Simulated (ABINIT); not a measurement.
Set up this calculation in ABINIT 10.8.3 (patched build), as the native input.

```yaml
Task: single point
Functional: PBE
Potentials_or_basis: JTH PAW PBE v2.0
Cutoff: 653 eV
k_mesh: 8 × 8 × 5
Occupations: fermi-dirac, width 0.05 eV
Spin: no spin polarisation
Fine-grid_cutoff: 1251.72 eV
```

HfS2:

```
Hf S
1.0
     3.63966    0.00000    0.00000
    -1.81983    3.15204    0.00000
     0.00000    0.00000    6.05556
Hf S
1 2
Direct
  0.00000 0.00000 0.00000
  0.33333 0.66667 0.23605
  0.66667 0.33333 0.76395
```

The cell is a database's computed one.

One way to write it, as run:

run.abi

```
# Pseudopotentials
pp_dirpath "./"
pseudos "Hf.GGA_PBE-JTH.xml, S.GGA_PBE-JTH.xml"

# Structure
acell 3*1.0
rprim
     6.8779684858     0.0000000000     0.0000000000
    -3.4389842429     5.9564954351     0.0000000000
     0.0000000000     0.0000000000    11.4433545989
ntypat 2
znucl 72 16
natom 3
typat 1 2 2
xcart
     0.0000000000     0.0000000000     0.0000000000
    -0.0000000003     3.9709969569     2.7011803942
     3.4389842432     1.9854984782     8.7421742047

# Plane-wave basis
ecut 653.073270 eV
pawecutdg 46.0
pawxcdev 0

# k points
kptopt 1
ngkpt 8 8 5
nshiftk 1
shiftk 0.0 0.0 0.0

# Exchange and correlation
ixc 11

# Bands and occupations
nband 16
occopt 3
tsmear 0.05 eV

# SCF cycle
nstep 100
tolvrs 1.0e-9

# Output
iomode 3
prtwf 0
prteig 0
prtebands 0
enunit 1
prtden 1
prtvha 1
prtvclmb 1
prtpot 1
```

Potentials or basis: JTH PAW PBE v2.0.

Launch:

```bash
$ abinit run.abi > log 2>&1
```

Results of the run:

The pressure is 1.5 GPa and the largest force is 0.164 eV/Å. The band gap on the k mesh is 1.22 eV, indirect (least direct gap 1.93 eV) and the valence electrons inside the program's atomic spheres are Hf 9.40; S 3.61.

Caveat: spin-orbit coupling is left out, which moves the levels of the heavy elements; an odd mesh through Γ misses points on the zone boundary, where band edges often lie; this functional lacks dispersion, which binds the layers, so the pressure and a relaxed spacing across them are unreliable.

Run time: 55 s on 1 thread of Arm Neoverse V2, on a shared host, peak memory 0.18 GiB.
